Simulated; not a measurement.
CHCl3 on a (001) slab of MoS2 (R3m (No. 160)), 3 planes, outer planes S (top) and S (bottom), 1 a cell of 34.4 Å², relaxed and still whole (its atoms last):

```yaml
crystal:
  lattice:
    - [6.30590, 0.00000, 0.00000]
    - [-3.15295, 5.46107, 0.00000]
    - [0.00000, 0.00000, 23.62193]
  atoms:
    - { symbol: S, position: [0.66667, 0.33333, 0.33867] }
    - { symbol: S, position: [0.66667, 0.83333, 0.33867] }
    - { symbol: S, position: [0.16667, 0.33333, 0.33867] }
    - { symbol: S, position: [0.16667, 0.83333, 0.33867] }
    - { symbol: Mo, position: [0.33316, 0.16670, 0.40505] }
    - { symbol: Mo, position: [0.33327, 0.66645, 0.40505] }
    - { symbol: Mo, position: [0.83361, 0.16692, 0.40506] }
    - { symbol: Mo, position: [0.83343, 0.66662, 0.40499] }
    - { symbol: S, position: [0.66670, 0.33387, 0.47130] }
    - { symbol: S, position: [0.66720, 0.83317, 0.47125] }
    - { symbol: S, position: [0.16677, 0.33340, 0.47161] }
    - { symbol: S, position: [0.16624, 0.83295, 0.47133] }
    - { symbol: Cl, position: [0.47121, 0.71815, 0.62534] }
    - { symbol: C, position: [0.50843, 0.00317, 0.60243] }
    - { symbol: Cl, position: [0.26216, 0.04329, 0.62486] }
    - { symbol: Cl, position: [0.79553, 0.25214, 0.62342] }
    - { symbol: H, position: [0.50580, 0.00028, 0.55617] }
```

Computed with an electronic-structure code, DFT PBE+D3(BJ), scalar-relativistic, plane waves, PAW. Settings: cutoff 420 eV, Γ-centred mesh 3×3×1 on the computed 17-atom cell, Gaussian smearing of 0.05 eV; no spin polarisation. The cell repeats along c with a dipole correction in the vacuum.

It binds with 0.53 eV a molecule against the clean slab and the free molecule (no zero-point or thermal terms); its shortest contact is H–S 2.69 Å. Take first-order desorption with no barrier to adsorption, no reaction on the face and an assumed prefactor of 10^13 s⁻¹.

Q: How long does a molecule stay at 573 K?

A: τ = ν⁻¹·exp(E/k_BT) with k_BT = 0.0494 eV: E/k_BT = 10.7, so τ ≈ 5×10^-9 s. At about one hit a site a second (10⁻⁶ mbar) the coverage is near τ × 1 s⁻¹, so a layer needs roughly 2×10^2 mbar.

Q: Where does its peak lie in a desorption experiment heated at 1 K/s?

A: The peak obeys E/(k_B·T_p²) = (ν/β)·exp(−E/k_BT_p). Solving gives T_p ≈ 194 K (E/k_BT_p = 31.7). An error of 0.1 eV in E moves it by about 37 K, and larger molecules have larger prefactors, which lowers it.

Q: Is this physisorption or chemisorption?

A: The tightest contact, Cl–S 3.78 Å, is 1.82 times the sum of covalent radii, and deformation and lateral interaction add up to -0.13 eV; about 0.01 e cross the plane between them. This is physisorption.

Wall times, where recorded: PBE+D3(BJ) single point (3 runs, 5 to 17 atoms), 6.7 to 32 s each on 4 threads; PBE+D3(BJ) cell relaxation (3 atoms), 31 s on one thread; PBE+D3(BJ) relaxation (5 runs, 5 to 17 atoms), 11 s to 13 min each on 4 threads. They ran on various AMD EPYC, Arm Neoverse and Intel Xeon processors. Launch command of the longest: `dft run input.yaml --threads 4 --pin off --max-ram 10240MiB --backend cpu --events-out ev --progress --plain --runs-dir out`. The times give a sense of scale, and aren't a controlled comparison. The hosts were shared, so the times are rough. The program was a development build.
